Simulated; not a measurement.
A plane-wave DFT run (scalar-relativistic PAW potentials unless the input names others): input and command.

```yaml
crystal:
  lattice:
    - [8.1280423133, 0.0, 0.0]
    - [0.0, 5.0528410419, 0.0]
    - [0.0, 0.0, 10.3163856468]
  atoms:
    - { symbol: Ba, position: [0.7286336324, 0.25, 0.4118521756] }
    - { symbol: Ba, position: [0.2713663676, 0.75, 0.5881478244] }
    - { symbol: Ba, position: [0.2286336324, 0.25, 0.0881478244] }
    - { symbol: Ba, position: [0.7713663676, 0.75, 0.9118521756] }
    - { symbol: Br, position: [0.8627052925, 0.75, 0.5973904684] }
    - { symbol: Br, position: [0.1372947075, 0.25, 0.4026095316] }
    - { symbol: Br, position: [0.3627052925, 0.75, 0.9026095316] }
    - { symbol: Br, position: [0.6372947075, 0.25, 0.0973904684] }
    - { symbol: Cl, position: [0.4899257774, 0.25, 0.6437591372] }
    - { symbol: Cl, position: [0.5100742226, 0.75, 0.3562408628] }
    - { symbol: Cl, position: [0.9899257774, 0.25, 0.8562408628] }
    - { symbol: Cl, position: [0.0100742226, 0.75, 0.1437591372] }
basis:
  ecutwfc: 420
kpoints:
  mp_grid: { grid: [4, 6, 4] }
hamiltonian:
  xc: pbe
  dispersion: d4
scf:
  occupations: { method: gaussian, width: 0.02 }
  n_extra_bands: 2
output:
  forces: true
  eigenvalues: true
  stress: true
```

```bash
dft run input.yaml --threads 1 --pin off --max-ram 2560MiB --backend cpu --events-out ev --progress --plain --runs-dir out
```

Abridged log:
```
scf.n_extra_bands = 2 over 48 filled bands (N_el = 96.0): the run solves 50 bands
Pseudopotentials: kind: paw
Pseudopotential: Ba, paw, valence charge 10, recommended cutoff 420 eV (normal)
Pseudopotential: Br, paw, valence charge 7, recommended cutoff 420 eV (normal)
Pseudopotential: Cl, paw, valence charge 7, recommended cutoff 420 eV (normal)
Functional definition: PBE
Crystal: 12 atoms, lattice volume = 423.691 Å³
Basis set: ecut = 420 eV, 8265 PW (Γ), exchange–correlation on 120×72×144 points (8 copies of the dense FFT grid, shifted against one another)
Bands: 50, of which v1, the nominal top of the filled ones, is band 48 counted from 1 (47 counted from 0)
Symmetry: 8 space group operations
Space group: Pnma (ITA 62), of the structure as read, at distance tolerance 7.5e-5 Å
k-points: 36 of 96
Initial density: superposition of atomic densities (neutral atoms: chi_scale 0, normalization atom), corrected by the library's trained network
Initial wavefunctions: pseudopotential atomic-orbital guess
Functional: x = pbe(κ = 0.804, μ = 0.21951497), c = pbe(β = 0.06672455)
SCF iter   1: F=—  HF=-39280.132029 eV  |F-HF|=—  |Δ(HF+E_count)|=         —  Δρ=7.17e-4  dr2=1.53e-3  ethr=1.77e-3  ⟨swp⟩=11.2  Hψ=11180  notcnv=0
SCF iter   2: F=—  HF=-39280.127034 eV  |F-HF|=—  |Δ(HF+E_count)|=   5.00e-3  Δρ=3.95e-4  dr2=4.87e-4  ethr=1.59e-6  ⟨swp⟩=3.0  Hψ=5259  notcnv=0
SCF iter   3: F=—  HF=-39280.127846 eV  |F-HF|=—  |Δ(HF+E_count)|=   8.12e-4  Δρ=1.23e-4  dr2=5.03e-5  ethr=5.07e-7  ⟨swp⟩=2.0  Hψ=3170  notcnv=0
SCF iter   4: F=—  HF=-39280.127923 eV  |F-HF|=—  |Δ(HF+E_count)|=   7.69e-5  Δρ=4.58e-5  dr2=6.31e-6  ethr=5.24e-8  ⟨swp⟩=2.4  Hψ=3207  notcnv=0
SCF iter   5: F=—  HF=-39280.127928 eV  |F-HF|=—  |Δ(HF+E_count)|=   4.89e-6  Δρ=1.44e-5  dr2=7.11e-7  ethr=6.58e-9  ⟨swp⟩=2.6  Hψ=3523  notcnv=0
SCF iter   6: F=-39280.127928 eV  HF=-39280.127928 eV  |F-HF|=9.43e-9  |Δ(HF+E_count)|=   2.33e-7  Δρ=2.58e-6  dr2=3.02e-8  ethr=1.04e-10  ⟨swp⟩=4.5  Hψ=10136  notcnv=0
SCF 1 converged in 6 iterations: F = -39280.127928 eV  dr2 = 3.02e-8
SCF converged after 6 iterations
Free energy (F): -39280.127928 eV
Harris-Foulkes:  -39280.127928 eV  (|F-HF|=9.43e-9)
Internal energy: -39280.127928 eV  (E = F + TS)
E sigma→0 (E₀):  -39280.127928 eV
Fermi energy:    5.340541 eV
  E_disp       = -2.574244  (pairwise vdW)
--- Forces (eV/Å), atoms counted from 1 ---
  atom   1  Ba     0.00703225     0.00000000    -0.00769668
  atom   2  Ba    -0.00703225     0.00000000     0.00769668
  atom   3  Ba     0.00703225     0.00000000     0.00769668
  atom   4  Ba    -0.00703225     0.00000000    -0.00769668
  atom   5  Br    -0.00185623     0.00000000     0.00268614
  atom   6  Br     0.00185623     0.00000000    -0.00268614
  atom   7  Br    -0.00185623     0.00000000    -0.00268614
  atom   8  Br     0.00185623     0.00000000     0.00268614
  atom   9  Cl     0.00801109     0.00000000     0.00614355
  atom  10  Cl    -0.00801109     0.00000000    -0.00614355
  atom  11  Cl     0.00801109     0.00000000    -0.00614355
  atom  12  Cl    -0.00801109     0.00000000     0.00614355
--- Stress (GPa, compression-positive) ---
       -0.997672       0.000000       0.000000
        0.000000      -1.008396       0.000000
        0.000000       0.000000      -1.010221
  P = ⅓ Tr σ = -1.0054 GPa (-10.054 kbar)
```

Apart from outputs and the relaxation, which only the reference makes, the input differs from a reference run on usual settings in scf.n_extra_bands: not typed → 2; hamiltonian.dispersion: not typed → "d4". The reference, at the same geometry, ended its own course with pressure 0.00 GPa, largest force 0.004 eV/Å, gap on the mesh 4.97 eV. This run converged in 6 SCF iterations with an energy at zero smearing 215 meV/atom below the reference's (the Hamiltonian itself differs), pressure -1.01 GPa, largest force 0.010 eV/Å, gap on the mesh 4.97 eV.

The run took 53 s on 1 thread of Arm Neoverse V2, on a shared host, peak memory 0.89 GiB.